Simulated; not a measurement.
**How much do the gradients of MgNb2Pb3O9 depend on the method?**

Cell: a computed structure from the Materials Project (it need not be an observed phase).

```xyz
15
Lattice="4.1271 0.0000 0.0000 0.0353 5.7845 0.0000 0.0915 2.8620 8.7544" Properties=species:S:1:pos:R:3 pbc="T T T"
Mg    2.0078    2.7986    0.0578
Nb    1.9287    5.7415    3.0472
Nb    2.2194    2.8589    5.8525
Pb    4.2016    5.7145    6.3800
Pb    3.9520    2.7764    2.5128
Pb    3.7412    5.4957    0.1333
O     2.1370    4.3104    7.1937
O     2.1769    4.3588    1.5648
O     2.1315    7.1741    4.4238
O     2.1840    7.2432    7.2614
O     2.1130    4.2745    4.3776
O     2.1489    1.3788    1.6069
O     4.1698    2.8516    5.8477
O     4.1644    5.7416    2.9565
O     4.0988    3.0056    0.0362
```

Atoms are numbered from 1 in the order listed; like atoms form one site, named after its first atom.

First run. Level of theory: DFT, PBE, plane waves and PAW, scalar-relativistic, 420 eV cutoff, Γ-centred 5×4×3 k-points, Fermi–Dirac smearing 0.02 eV.

```json
{"site": "Mg", "atom": "1", "V_zz (10²¹ V/m²)": "-1.41", "η": "0.23"}
{"site": "Nb2", "atom": "2", "V_zz (10²¹ V/m²)": "6.11", "η": "0.28"}
{"site": "Nb3", "atom": "3", "V_zz (10²¹ V/m²)": "6.08", "η": "0.20"}
{"site": "Pb4", "atom": "4", "V_zz (10²¹ V/m²)": "-22.1", "η": "0.57"}
{"site": "Pb5", "atom": "5", "V_zz (10²¹ V/m²)": "-20.7", "η": "0.31"}
{"site": "Pb6", "atom": "6", "V_zz (10²¹ V/m²)": "-25.0", "η": "0.73"}
{"site": "O7", "atom": "7", "V_zz (10²¹ V/m²)": "1.53", "η": "0.50"}
{"site": "O8", "atom": "8", "V_zz (10²¹ V/m²)": "1.14", "η": "0.58"}
{"site": "O9", "atom": "9", "V_zz (10²¹ V/m²)": "1.50", "η": "0.40"}
{"site": "O10", "atom": "10", "V_zz (10²¹ V/m²)": "2.06", "η": "0.52"}
{"site": "O11", "atom": "11", "V_zz (10²¹ V/m²)": "1.44", "η": "0.43"}
{"site": "O12", "atom": "12", "V_zz (10²¹ V/m²)": "-1.03", "η": "0.62"}
{"site": "O13", "atom": "13", "V_zz (10²¹ V/m²)": "1.30", "η": "0.94"}
{"site": "O14", "atom": "14", "V_zz (10²¹ V/m²)": "-0.68", "η": "0.59"}
```

Second run. The same atoms and settings, except that the functional is r2SCAN and the cutoff is 500 eV.

(1) Given the first result, estimate the second.

Results:

(1) 

| site | atom | V_zz | η | change of V_zz |
| --- | --- | --- | --- | --- |
| Mg | 1 | -1.47 | 0.20 | -0.06 |
| Nb2 | 2 | 6.26 | 0.27 | +0.15 |
| Nb3 | 3 | 6.14 | 0.19 | +0.06 |
| Pb4 | 4 | -23.4 | 0.53 | -1.25 |
| Pb5 | 5 | -21.7 | 0.31 | -1.04 |
| Pb6 | 6 | -25.8 | 0.70 | -0.79 |
| O7 | 7 | 1.43 | 0.37 | -0.10 |
| O8 | 8 | 1.07 | 0.39 | -0.07 |
| O9 | 9 | 1.70 | 0.33 | +0.20 |
| O10 | 10 | 1.97 | 0.37 | -0.09 |
| O11 | 11 | 1.63 | 0.35 | +0.19 |
| O12 | 12 | -0.98 | 0.61 | +0.05 |
| O13 | 13 | 1.59 | 0.74 | +0.29 |
| O14 | 14 | -0.78 | 0.99 | -0.10 |

The largest change of V_zz is on Pb4, from -22.1 to -23.4. In per cent, |V_zz| changes by +5 on Mg, +1 to +3 on Nb, +3 to +6 on Pb, -7 to +22 on O (all sites that start above 0.5). Where |V_zz| stays above 0.1, η moves most on O14, from 0.59 to 0.99. The table leaves out 1 of the 15 sites, with |V_zz| up to 4.35; their tensors move by 0.15 at most along any direction. The statements above cover all sites.

Spin–orbit coupling is left out, which by the program's warning shifts gradients at and beside heavy atoms such as Pb by some per cent, and by up to a factor of two.
For the first run: The largest force is 0.5 eV/Å, so the atoms aren't at the calculated equilibrium and relaxing them would move these values.
For the second run: At this cell the r2SCAN pressure is -7 GPa, so with r2SCAN the cell would shrink if it were relaxed. The entry's cell may itself be off. The largest force is 0.6 eV/Å, so the atoms aren't at the calculated equilibrium and relaxing them would move these values.

Cost: of two timed runs behind this (inputs of 15 atoms), the shorter took 73 s of wall time and the longer 2.7 min, on one thread of Arm Neoverse V2. Launch command: `dft run input.yaml --threads 1 --pin off --max-ram 2560MiB --backend cpu --events-out ev --progress --plain --runs-dir out`. The hosts were shared, so the times are rough. The program was a development build.
